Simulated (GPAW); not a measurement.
# PbS (Galena) (Fm-3m) in GPAW: notebook, part 2 of 2

GPAW 26.7.0. The steps go on from the part before.

**3. Single point, PBE**

File run.py:

```python
import spglib
from ase import Atoms
from ase.dft.bandgap import bandgap
from ase.io import read, write
from ase.units import GPa
from gpaw import GPAW, PW

atoms = read('PbS.cif')
cell, positions, numbers = spglib.find_primitive(
    (atoms.cell[:], atoms.get_scaled_positions(), atoms.numbers), symprec=1e-4)
atoms = Atoms(numbers, cell=cell, scaled_positions=positions, pbc=True)

calc = GPAW(mode=PW(600),
            xc='PBE',
            kpts={'size': (3, 3, 3), 'gamma': True},
            occupations={'name': 'fermi-dirac', 'width': 0.05},
            nbands=19,
            convergence={'density': 1e-05, 'energy': 1e-05},
            maxiter=75,
            txt='gpaw.txt')
atoms.calc = calc
energy = atoms.get_potential_energy()
forces = atoms.get_forces()
stress = atoms.get_stress()
calc.write('gs.gpw')
write('result.traj', atoms)
print(f'Energy: {energy:.6f} eV')
print('Forces (eV/A):')
print(forces.round(4))
print('Stress (GPa):', (stress / GPa).round(3))
print('Fermi level:', round(calc.get_fermi_level(), 4), 'eV')
print(f'Gap: {bandgap(calc)[0]:.4f} eV, direct: {bandgap(calc, direct=True)[0]:.4f} eV')
```

File PbS.cif:

```cif
data_PbS
_cell_length_a 5.93150000
_cell_length_b 5.93150000
_cell_length_c 5.93150000
_cell_angle_alpha 90.00000000
_cell_angle_beta 90.00000000
_cell_angle_gamma 90.00000000
_space_group_name_H-M_alt 'Fm-3m'
_space_group_name_Hall '-F 4 2 3'
_space_group_IT_number 225
loop_
_space_group_symop_operation_xyz
'x,y,z'
'-x,-y,-z'
'-y,x,z'
'y,-x,-z'
'-x,-y,z'
'x,y,-z'
'y,-x,z'
'-y,x,-z'
'x,-y,-z'
'-x,y,z'
'-y,-x,-z'
'y,x,z'
'-x,y,-z'
'x,-y,z'
'y,x,-z'
'-y,-x,z'
'z,x,y'
'-z,-x,-y'
'z,-y,x'
'-z,y,-x'
'z,-x,-y'
'-z,x,y'
'z,y,-x'
'-z,-y,x'
'-z,x,-y'
'z,-x,y'
'-z,-y,-x'
'z,y,x'
'-z,-x,y'
'z,x,-y'
'-z,y,x'
'z,-y,-x'
'y,z,x'
'-y,-z,-x'
'x,z,-y'
'-x,-z,y'
'-y,z,-x'
'y,-z,x'
'-x,z,y'
'x,-z,-y'
'-y,-z,x'
'y,z,-x'
'-x,-z,-y'
'x,z,y'
'y,-z,-x'
'-y,z,x'
'x,-z,y'
'-x,z,-y'
'x,y+1/2,z+1/2'
'-x,-y+1/2,-z+1/2'
'-y,x+1/2,z+1/2'
'y,-x+1/2,-z+1/2'
[... 63 lines left out ...]
'-z+1/2,y,-x+1/2'
'z+1/2,-x,-y+1/2'
'-z+1/2,x,y+1/2'
'z+1/2,y,-x+1/2'
'-z+1/2,-y,x+1/2'
'-z+1/2,x,-y+1/2'
'z+1/2,-x,y+1/2'
'-z+1/2,-y,-x+1/2'
'z+1/2,y,x+1/2'
'-z+1/2,-x,y+1/2'
'z+1/2,x,-y+1/2'
'-z+1/2,y,x+1/2'
'z+1/2,-y,-x+1/2'
'y+1/2,z,x+1/2'
'-y+1/2,-z,-x+1/2'
'x+1/2,z,-y+1/2'
'-x+1/2,-z,y+1/2'
'-y+1/2,z,-x+1/2'
'y+1/2,-z,x+1/2'
'-x+1/2,z,y+1/2'
'x+1/2,-z,-y+1/2'
'-y+1/2,-z,x+1/2'
'y+1/2,z,-x+1/2'
'-x+1/2,-z,-y+1/2'
'x+1/2,z,y+1/2'
'y+1/2,-z,-x+1/2'
'-y+1/2,z,x+1/2'
'x+1/2,-z,y+1/2'
'-x+1/2,z,-y+1/2'
'x+1/2,y+1/2,z'
'-x+1/2,-y+1/2,-z'
'-y+1/2,x+1/2,z'
'y+1/2,-x+1/2,-z'
'-x+1/2,-y+1/2,z'
'x+1/2,y+1/2,-z'
'y+1/2,-x+1/2,z'
'-y+1/2,x+1/2,-z'
'x+1/2,-y+1/2,-z'
'-x+1/2,y+1/2,z'
'-y+1/2,-x+1/2,-z'
'y+1/2,x+1/2,z'
'-x+1/2,y+1/2,-z'
'x+1/2,-y+1/2,z'
'y+1/2,x+1/2,-z'
'-y+1/2,-x+1/2,z'
'z+1/2,x+1/2,y'
'-z+1/2,-x+1/2,-y'
'z+1/2,-y+1/2,x'
'-z+1/2,y+1/2,-x'
'z+1/2,-x+1/2,-y'
'-z+1/2,x+1/2,y'
'z+1/2,y+1/2,-x'
'-z+1/2,-y+1/2,x'
'-z+1/2,x+1/2,-y'
'z+1/2,-x+1/2,y'
'-z+1/2,-y+1/2,-x'
'z+1/2,y+1/2,x'
'-z+1/2,-x+1/2,y'
'z+1/2,x+1/2,-y'
'-z+1/2,y+1/2,x'
'z+1/2,-y+1/2,-x'
'y+1/2,z+1/2,x'
'-y+1/2,-z+1/2,-x'
'x+1/2,z+1/2,-y'
'-x+1/2,-z+1/2,y'
'-y+1/2,z+1/2,-x'
'y+1/2,-z+1/2,x'
'-x+1/2,z+1/2,y'
'x+1/2,-z+1/2,-y'
'-y+1/2,-z+1/2,x'
'y+1/2,z+1/2,-x'
'-x+1/2,-z+1/2,-y'
'x+1/2,z+1/2,y'
'y+1/2,-z+1/2,-x'
'-y+1/2,z+1/2,x'
'x+1/2,-z+1/2,y'
'-x+1/2,z+1/2,-y'
loop_
_atom_site_label
_atom_site_type_symbol
_atom_site_symmetry_multiplicity
_atom_site_Wyckoff_symbol
_atom_site_fract_x
_atom_site_fract_y
_atom_site_fract_z
_atom_site_occupancy
Pb1 Pb 4 a 0.0000000000 0.0000000000 0.0000000000 1
S1 S 4 b 0.5000000000 0.0000000000 0.0000000000 1
```

Potentials or basis: GPAW PAW data sets (gpaw-data 1.2.1), pw.

Launch:

```
OMP_NUM_THREADS=1 python run.py
```

gpaw.txt:

```text
__  _  _
 | _ |_)|_||  |
 |__||  | ||/\| - 26.7.0

Input parameters:
  mode=PW(ecut=600.0),
  convergence={'density': 1e-05, 'energy': 1e-05},
  kpts=MonkhorstPack(size=(3, 3, 3), gamma=True),
  maxiter=75,
  nbands=19,
  occupations=Occupations(name='fermi-dirac', width=0.05),
  xc=XC(name='PBE')

Diagonalizing LCAO Hamiltonian
Converting LCAO to pw mode

                S

       Pb

Atoms  # Å, Bohr magnetons
|   | symbol |        x |        y |        z |    initial magnetic moments |
|---|--------|----------|----------|----------|-----------------------------|
| 0 |     Pb | 0.000000 | 0.000000 | 0.000000 | ( 0.0000,  0.0000,  0.0000) |
| 1 |      S | 2.965750 | 2.965750 | 2.965750 | ( 0.0000,  0.0000,  0.0000) |

Unit cell  # Å
| periodic |        x |        y |        z |  lengths |    angles |
|----------|----------|----------|----------|----------|-----------|
|      yes | 0.000000 | 2.965750 | 2.965750 | 4.194204 | 60.000000 |
|      yes | 2.965750 | 0.000000 | 2.965750 | 4.194204 | 60.000000 |
|      yes | 2.965750 | 2.965750 | 0.000000 | 4.194204 | 60.000000 |

Number of symmetries: 48
Symmetry operations  # r_c * U_cc + t_c -> r_c
|    | kind |            matrix            |
|----|------|------------------------------|
|  0 |  σ   |  1, 0, 0,  1, 0,-1,  1,-1, 0 |
|  1 |  C2  |  1, 0, 0,  1,-1, 0,  1, 0,-1 |
|  2 |  E   |  1, 0, 0,  0, 1, 0,  0, 0, 1 |
|  3 |  σ   |  1, 0, 0,  0, 0, 1,  0, 1, 0 |
|  4 |  C4  |  1, 0,-1,  1, 0, 0,  1,-1, 0 |
|  5 |  S6  |  1, 0,-1,  1,-1, 0,  1, 0, 0 |
|  6 |  σ   |  1, 0,-1,  0, 1,-1,  0, 0,-1 |
|  7 |  C3  |  1, 0,-1,  0, 0,-1,  0, 1,-1 |
|  8 |  S6  |  1,-1, 0,  1, 0, 0,  1, 0,-1 |
|  9 |  C4  |  1,-1, 0,  1, 0,-1,  1, 0, 0 |
| 10 |  C3  |  1,-1, 0,  0,-1, 1,  0,-1, 0 |
| 11 |  σ   |  1,-1, 0,  0,-1, 0,  0,-1, 1 |
| 12 |  σ   |  0, 1, 0,  1, 0, 0,  0, 0, 1 |
| 13 |  C4  |  0, 1, 0,  0, 1,-1, -1, 1, 0 |
| 14 |  C3  |  0, 1, 0,  0, 0, 1,  1, 0, 0 |
| 15 |  S6  |  0, 1, 0, -1, 1, 0,  0, 1,-1 |
| 16 |  C2  |  0, 1,-1,  1, 0,-1,  0, 0,-1 |
| 17 |  σ   |  0, 1,-1,  0, 1, 0, -1, 1, 0 |
| 18 |  S4  |  0, 1,-1,  0, 0,-1,  1, 0,-1 |
| 19 |  C4  |  0, 1,-1, -1, 1, 0,  0, 1, 0 |
| 20 |  C3  |  0, 0, 1,  1, 0, 0,  0, 1, 0 |
| 21 |  σ   |  0, 0, 1,  0, 1, 0,  1, 0, 0 |
| 22 |  S6  |  0, 0, 1,  0,-1, 1, -1, 0, 1 |
| 23 |  C4  |  0, 0, 1, -1, 0, 1,  0,-1, 1 |
| 24 |  S4  |  0, 0,-1,  1, 0,-1,  0, 1,-1 |
| 25 |  C3  |  0, 0,-1,  0, 1,-1,  1, 0,-1 |
| 26 |  C2  |  0, 0,-1,  0,-1, 0, -1, 0, 0 |
| 27 |  S6  |  0, 0,-1, -1, 0, 0,  0,-1, 0 |
| 28 |  S4  |  0,-1, 1,  1,-1, 0,  0,-1, 0 |
| 29 |  C4  |  0,-1, 1,  0, 0, 1, -1, 0, 1 |
| 30 |  C2  |  0,-1, 1,  0,-1, 0,  1,-1, 0 |
| 31 |  σ   |  0,-1, 1, -1, 0, 1,  0, 0, 1 |
| 32 |  C3  |  0,-1, 0,  1,-1, 0,  0,-1, 1 |
| 33 |  S6  |  0,-1, 0,  0, 0,-1, -1, 0, 0 |
| 34 |  S4  |  0,-1, 0,  0,-1, 1,  1,-1, 0 |
| 35 |  C2  |  0,-1, 0, -1, 0, 0,  0, 0,-1 |
| 36 |  C2  | -1, 1, 0,  0, 1, 0,  0, 1,-1 |
| 37 |  S6  | -1, 1, 0,  0, 1,-1,  0, 1, 0 |
| 38 |  S4  | -1, 1, 0, -1, 0, 1, -1, 0, 0 |
| 39 |  C3  | -1, 1, 0, -1, 0, 0, -1, 0, 1 |
| 40 |  S6  | -1, 0, 1,  0, 0, 1,  0,-1, 1 |
| 41 |  C2  | -1, 0, 1,  0,-1, 1,  0, 0, 1 |
| 42 |  C3  | -1, 0, 1, -1, 1, 0, -1, 0, 0 |
| 43 |  S4  | -1, 0, 1, -1, 0, 0, -1, 1, 0 |
| 44 |  C2  | -1, 0, 0,  0, 0,-1,  0,-1, 0 |
| 45 |  i   | -1, 0, 0,  0,-1, 0,  0, 0,-1 |
| 46 |  σ   | -1, 0, 0, -1, 1, 0, -1, 0, 1 |
| 47 |  C2  | -1, 0, 0, -1, 0, 1, -1, 1, 0 |

BZ-sampling:
  Number of BZ points: 27
  Number of IBZ points: 4

  Monkhorst-Pack size: [3, 3, 3]
  Monkhorst-Pack shift: [0, 0, 0]

K-points  # in reciprocal-cell coordinates
|   |                                coordinates |     weight |
|---|--------------------------------------------|------------|
| 0 | (  0.00000000,   0.00000000,   0.00000000) | 0.03703704 |
| 1 | (  0.33333333,   0.33333333,  -0.33333333) | 0.44444444 |
| 2 | (  0.33333333,   0.33333333,   0.00000000) | 0.22222222 |
| 3 | (  0.33333333,   0.33333333,   0.33333333) | 0.29629630 |

Plane wave coefficients: 1807
Cutoff: 600.0 eV

Spin-components: 1 (collinear spins)
Bands:           19
Projectors:      11
Spin-degeneracy: 2
Datatype:        complex128

Parallelization:
  kpt:    1
  domain: 1
  band:   1

Density:
  Valence electrons: 20.0
  Components: 1
  Grid points: [24 24 24]
  Charge: 0.0  # |e|

Potential:
  Grid points: [24 24 24]

species:
  Pb:
    name:    Lead
    Z:       82.0
    valence: 14
    core:    68
    charge:  0.0  # [|e|]
    compensation charges:
      type: gauss
      rc: 0.38  # [Å]
      lmax: 2
    cutoffs:
      filter: 2.36  # [Å]
      core: 2.43  # [Å]
    projectors
    | kind |    occ | energy [eV] | rcut [Å] |
    |------|--------|-------------|----------|
    |   6s |  2.000 |     -11.969 |    1.259 |
    |   6p |  2.000 |      -3.506 |    1.275 |
    |   5d | 10.000 |     -21.211 |    1.217 |
    |    s |        |      15.243 |    1.259 |
    |    p |        |      23.705 |    1.275 |
    |    d |        |       6.001 |    1.217 |

    Using partial waves for Pb as LCAO basis

  S:
    name:    Sulfur
    Z:       16.0
    valence: 6
    core:    10
    charge:  0.0  # [|e|]
    compensation charges:
      type: gauss
      rc: 0.24  # [Å]
      lmax: 2
    cutoffs:
      filter: 1.77  # [Å]
      core: 1.66  # [Å]
    projectors
    | kind |    occ | energy [eV] | rcut [Å] |
    |------|--------|-------------|----------|
    |   3s |  2.000 |     -17.254 |    0.974 |
    |   3p |  4.000 |      -7.008 |    0.979 |
    |    s |        |       9.957 |    0.974 |
    |    p |        |      20.203 |    0.979 |
    |    d |        |       0.000 |    0.900 |

    Using partial waves for S as LCAO basis

Reference energy: -578132.083262  # eV

eigensolver:
  PPCG
  Converge bands: occupied
  niter=2

density mixing:
  MSR1-Mixer
  Pratt-step length: 0.05
  Maximum mixing coefficient: 0.75
  Old densities: 10
  SVD Regularization: 0.005
  Good broyden scale: 1.0
  Trust region scale: 1.0
  Backstep threshold: 4.0
  History deletion threshold: 6.0
  Fourier metric: weight=20.0, sigma=0.015

occupation numbers:
  Fermi-Dirac:
    width: 0.0500  # eV

poisson solver:
  ecut: 4800.0  # eV

xc functional:
  name: PBE with 2 nearest neighbor stencil

convergence criteria:
- Maximum integral of absolute [dens]ity change: 1e-05 electrons / valence electron
- Maximum [total energy] change in last 3 cyles: 1e-05 eV / valence electron
- Maximum integral of absolute [eigenst]ate change: 4e-08 eV^2 / valence electron
maximum number of iterations: 75

SCF iterations
|iter     | |      energy | eigst |  dens |
|---------|-|-------------|-------|-------|
|iter:   1| |   -9.502503 | -0.16 |       |
|iter:   2| |   -9.400211 | -1.92 | -1.17 |
|iter:   3| |   -9.090631 | -1.82 | -1.22 |
|iter:   4| |   -9.091976 | -3.69 | -1.83 |
|iter:   5| |   -9.092906 | -4.22 | -2.18 |
|iter:   6| |   -9.092945 | -5.48 | -3.16 |
|iter:   7| |   -9.092950c| -6.47 | -3.64 |
|iter:   8| |   -9.092950c| -7.64c| -4.46 |
|iter:   9| |   -9.092950c| -7.73c| -5.13c|

Converged in 9 steps
Energy contributions relative to reference atoms: (reference = -578132.083262)

Energy contributions:
  Kinetic:          16.994728
  Coulomb:         -17.700240
  Zero:              0.053222
  External:          0.000000
  Xc:               -8.440660
  Entropy:          -0.000000
  Spinorbit:         0.000000
  ----------------------------
  Free energy:      -9.092950
  Extrapolated:     -9.092950

dipole moment: (-25.031334, -25.031334, -25.031334)  # |e|*Ang

Fermi level: 6.572
Eigenvalues  # (at kpt = [0.000, 0.000, 0.000])
| band index |      eig [eV] | occ [0-2] |
|------------|---------------|-----------|
|          0 |       -10.611 |     2.000 |
|        ... |               |           |
|          2 |       -10.611 |     2.000 |
|          3 |       -10.603 |     2.000 |
|          4 |       -10.603 |     2.000 |
|          5 |        -7.398 |     2.000 |
|          6 |         0.229 |     2.000 |
|          7 |         4.011 |     2.000 |
[... 9 lines left out ...]
|         17 |        15.255 |     0.000 |
|         18 |        15.265 |     0.000 |

Gap: 2.200 eV
Transition (v -> c):
  (s=0, k=3, n=9, [0.33, 0.33, 0.33]) -> (s=0, k=3, n=10, [0.33, 0.33, 0.33])
No difference between direct/indirect transitions

Forces  # eV/Ang
|       x |        y |        z |
|---------|----------|----------|
| 0.00000 |  0.00000 |  0.00000 |  # Pb   0
| 0.00000 | -0.00000 | -0.00000 |  # S    1

Stress tensor  # eV/Ang^3
|         x |         y |         z |
|-----------|-----------|-----------|
| -0.005584 | -0.000000 | -0.000000 |
| -0.000000 | -0.005584 |  0.000000 |
| -0.000000 |  0.000000 | -0.005584 |

# Writing to gs.gpw (mode='')
```

These settings aren't checked as converged: the numbers below hold their error.

What came out:

| Property | Result |
| --- | --- |
| Free energy | -9.0930 eV |
| Pressure | 0.9 GPa |

Caveat: the k mesh is coarse (spacing up to 0.61 Å⁻¹), so the values aren't converged; this odd mesh misses L, where the gap lies, so gap, dielectric constants and Born charges aren't listed.

**4. Single point, PBE**

File run.py:

```python
from ase.dft.bandgap import bandgap
from ase.io import read, write
from ase.units import GPa
from gpaw import GPAW, PW

atoms = read('PbS.xyz')

calc = GPAW(mode=PW(600),
            xc='PBE',
            kpts={'size': (12, 12, 12), 'gamma': True},
            occupations={'name': 'fermi-dirac', 'width': 0.05},
            nbands=19,
            convergence={'density': 1e-05, 'energy': 1e-05},
            maxiter=100,
            txt='gpaw.txt')
atoms.calc = calc
energy = atoms.get_potential_energy()
forces = atoms.get_forces()
stress = atoms.get_stress()
calc.write('gs.gpw')
write('result.traj', atoms)
print(f'Energy: {energy:.6f} eV')
print('Forces (eV/A):')
print(forces.round(4))
print('Stress (GPa):', (stress / GPa).round(3))
print('Fermi level:', round(calc.get_fermi_level(), 4), 'eV')
print(f'Gap: {bandgap(calc)[0]:.4f} eV, direct: {bandgap(calc, direct=True)[0]:.4f} eV')
```

File PbS.xyz:

```xyz
2
Lattice="0.0000000000 2.9657500000 2.9657500000 2.9657500000 0.0000000000 2.9657500000 2.9657500000 2.9657500000 0.0000000000" Properties=species:S:1:pos:R:3 pbc="T T T"
Pb     0.0000000000      0.0000000000      0.0000000000
S      2.9657500000      2.9657500000      2.9657500000
```

Potentials or basis: GPAW PAW data sets (gpaw-data 1.2.1), pw.

Launch:

```
OMP_NUM_THREADS=1 python run.py
```

gpaw.txt:

```text
__  _  _
 | _ |_)|_||  |
 |__||  | ||/\| - 26.7.0

Input parameters:
  mode=PW(ecut=600.0),
  convergence={'density': 1e-05, 'energy': 1e-05},
  kpts=MonkhorstPack(size=(12, 12, 12), gamma=True),
  maxiter=100,
  nbands=19,
  occupations=Occupations(name='fermi-dirac', width=0.05),
  xc=XC(name='PBE')

Diagonalizing LCAO Hamiltonian
Converting LCAO to pw mode

                S

       Pb

Atoms  # Å, Bohr magnetons
|   | symbol |        x |        y |        z |    initial magnetic moments |
|---|--------|----------|----------|----------|-----------------------------|
| 0 |     Pb | 0.000000 | 0.000000 | 0.000000 | ( 0.0000,  0.0000,  0.0000) |
| 1 |      S | 2.965750 | 2.965750 | 2.965750 | ( 0.0000,  0.0000,  0.0000) |

Unit cell  # Å
| periodic |        x |        y |        z |  lengths |    angles |
|----------|----------|----------|----------|----------|-----------|
|      yes | 0.000000 | 2.965750 | 2.965750 | 4.194204 | 60.000000 |
|      yes | 2.965750 | 0.000000 | 2.965750 | 4.194204 | 60.000000 |
|      yes | 2.965750 | 2.965750 | 0.000000 | 4.194204 | 60.000000 |

[... 202 lines left out ...]
  Coulomb:         -18.996324
  Zero:              0.045872
  External:          0.000000
  Xc:               -8.651198
  Entropy:          -0.000085
  Spinorbit:         0.000000
  ----------------------------
  Free energy:      -8.971788
  Extrapolated:     -8.971745

dipole moment: (-25.074999, -25.074999, -25.074999)  # |e|*Ang

Fermi level: 6.427
Eigenvalues  # (at kpt = [-0.000, -0.000, -0.000])
| band index |      eig [eV] | occ [0-2] |
|------------|---------------|-----------|
|          0 |       -10.581 |     2.000 |
|        ... |               |           |
|          2 |       -10.581 |     2.000 |
|          3 |       -10.571 |     2.000 |
|          4 |       -10.571 |     2.000 |
|          5 |        -7.358 |     2.000 |
|          6 |         0.259 |     2.000 |
|          7 |         4.052 |     2.000 |
[... 9 lines left out ...]
|         17 |        15.284 |     0.000 |
|         18 |        15.294 |     0.000 |

Gap: 0.308 eV
Transition (v -> c):
  (s=0, k=71, n=9, [0.50, 0.50, 0.50]) -> (s=0, k=71, n=10, [0.50, 0.50, 0.50])
No difference between direct/indirect transitions

Forces  # eV/Ang
|       x |        y |        z |
|---------|----------|----------|
| 0.00000 | -0.00000 | -0.00000 |  # Pb   0
| 0.00000 |  0.00000 | -0.00000 |  # S    1

Stress tensor  # eV/Ang^3
|         x |         y |         z |
|-----------|-----------|-----------|
| -0.012494 |  0.000000 |  0.000000 |
|  0.000000 | -0.012494 |  0.000000 |
|  0.000000 |  0.000000 | -0.012494 |

# Writing to gs.gpw (mode='')
```

stdout:

```text
Energy: -8.971745 eV
Forces (eV/A):
[[ 0. -0. -0.]
 [ 0.  0. -0.]]
Stress (GPa): [-2.002 -2.002 -2.002  0.     0.     0.   ]
Fermi level: 6.4267 eV
Gap: 0.3078 eV, direct: 0.3078 eV
```

Results:

```
Free energy            : -8.9718 eV
Pressure               : 2.0 GPa
Band gap on the k mesh : 0.31 eV, direct
```

Caveat: spin-orbit coupling is left out, which as a rule narrows the gap of such compounds by several tenths of an eV. A k mesh can miss the band edges.

**5. Relaxation of cell and atoms, PBEsol**

File run.py:

```python
from ase import Atoms
from ase.filters import FrechetCellFilter
from ase.io import write
from ase.optimize import BFGS
from gpaw import GPAW, PW, setup_paths

setup_paths.insert(0, '.')

atoms = Atoms(['Pb', 'S'],
              cell=[[0.0, 2.96575, 2.96575],
                    [2.96575, 0.0, 2.96575],
                    [2.96575, 2.96575, 0.0]],
              scaled_positions=[[0.0, 0.0, 0.0],
                                [0.5, 0.5, 0.5]],
              pbc=True)

calc = GPAW(mode=PW(600),
            xc='PBEsol',
            kpts={'size': (8, 8, 8), 'gamma': True},
            occupations={'name': 'fermi-dirac', 'width': 0.05},
            nbands=19,
            convergence={'density': 1e-05, 'forces': 0.0001},
            maxiter=150,
            txt='gpaw.txt')
atoms.calc = calc
opt = BFGS(FrechetCellFilter(atoms), trajectory='relax.traj', logfile='-')
done = opt.run(fmax=0.02, steps=60)
calc.write('gs.gpw')
write('result.traj', atoms)
print('Converged:', done)
print('Cell:', atoms.cell.cellpar().round(4))
print('Volume:', round(atoms.get_volume(), 4))
print(atoms.get_scaled_positions().round(5))
```

Potentials or basis: PAW data sets generated in the run's folder for this functional, pw.

Launch:

```
gpaw-setup -f PBEsol Pb S
OMP_NUM_THREADS=1 python run.py
```

It converged, with:

* Free energy: -9.6749 eV
* Relaxed volume: 25.58 Å³/atom
* Relaxed cell: a = 4.167 Å, b = 4.167 Å, c = 4.167 Å, α = 60.00°, β = 60.00°, γ = 60.00°
* Space group after relaxing (to 0.05 Å): Fm-3m (No. 225)
* Energy gained by relaxing: 1.6 meV/atom
* Ionic steps: 3
* Pressure after relaxing: 0.0 GPa
* Band gap on the k mesh: 0.12 eV, direct

The path:
```tsv
step	energy change (eV)	largest force (eV/Å)	pressure (GPa)	volume (Å³)
1	0.0000	0.0000	-1.10	52.17
2	-0.0012	0.0000	-0.89	51.97
3	-0.0031	0.0000	0.02	51.15
```

Final structure:
```
Pb S
1.0
     0.00000    2.94636    2.94636
     2.94636    0.00000    2.94636
     2.94636    2.94636    0.00000
Pb S
1 1
Direct
  0.00000 0.00000 0.00000
  0.50000 0.50000 0.50000
```

Levels at points of the mesh, in eV from the valence-band top:
```tsv
k point	band 8	band 9	band 10	band 11	band 12	band 13
(0.00, 0.00, 0.00)	-2.34	-2.34	-2.34	5.13	5.13	5.13
(0.50, 0.50, 0.00)	-5.50	-3.67	-3.67	3.56	5.51	5.63
(0.50, 0.50, 0.50)	-1.92	-1.92	0.00	0.12	1.76	1.76
```

Caveat: the real-space grid changes only in steps as the cell moves; spin-orbit coupling is left out, which as a rule narrows the gap of such compounds by several tenths of an eV. A k mesh can miss the band edges.
